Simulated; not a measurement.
## CuI: stiffness from a series of strains

```xyz
4
Lattice="4.3100 0.0000 0.0000 -2.1550 3.7326 0.0000 0.0000 0.0000 7.0900" Properties=species:S:1:pos:R:3 pbc="T T T"
Cu    0.0000    2.4884    0.0000
Cu    2.1550    1.2442    3.5450
I     0.0000    2.4884    2.7296
I     2.1550    1.2442    6.2747
```

Atom numbers follow the list: Cu1, Cu2, I3, I4.

The cell is COD entry 9008867, as deposited and not checked against the literature; nothing was relaxed.

Spin–orbit coupling is left out, though it moves levels of the heavy atoms by tenths of an eV or more.

The calculation used DFT, PBE, all-electron LAPW, scalar-relativistic.

Sampling and basis: a Γ-centred 11×11×6 k mesh, Fermi–Dirac smearing of 0.03 eV, basis error target 1 meV/atom, no spin polarisation.

The strain is applied along the Cartesian axes of the cell as listed (the other components stay zero). Fractional coordinates are held (clamped ions).

σ is the change of stress from the unstrained cell, whose pressure is -0.40 GPa (positive in compression); in σ tension is positive, so slopes are stress–strain coefficients at that pressure.

Only quantities that a quadratic follows smoothly over the whole series are listed; rougher ones are left out.

```tsv
εzz	σzz (GPa)	σxx (GPa)
-0.0300	-2.22	-0.51
-0.0200	-1.39	-0.33
-0.0100	-0.65	-0.16
0.0000	0.00	0.00
0.0100	0.57	0.15
0.0300	1.50	0.42
```

Question: Fit the series and read off the stiffness at zero strain.

Answer: Least-squares fits y = p0 + p1 x + p2 x² to the rows give σzz (GPa): p1 = 61.8, p2 = -400; σxx (GPa): p1 = 15.5, p2 = -50. So C33 = 62 GPa and C13 = 16 GPa, for these axes.

Question: One run, at εzz = 0.0200, is withheld. Predict its row.

Answer: The fits give 1.08, 0.29; the run gave 1.06, 0.29.

Time and hardware: 7 timed runs behind this (inputs of 4 atoms) took 2.3 to 6.3 min of wall time each (median 4.4 min), on one thread of Arm Neoverse V1 or Intel Xeon Platinum 8488C (Sapphire Rapids), where recorded. Launch command of the longest: `dft run input.yaml --threads 1 --pin off --max-ram 3072MiB --backend cpu --events-out ev --progress --plain --runs-dir out`. Some hosts were shared, so the times are rough. The program was a development build.
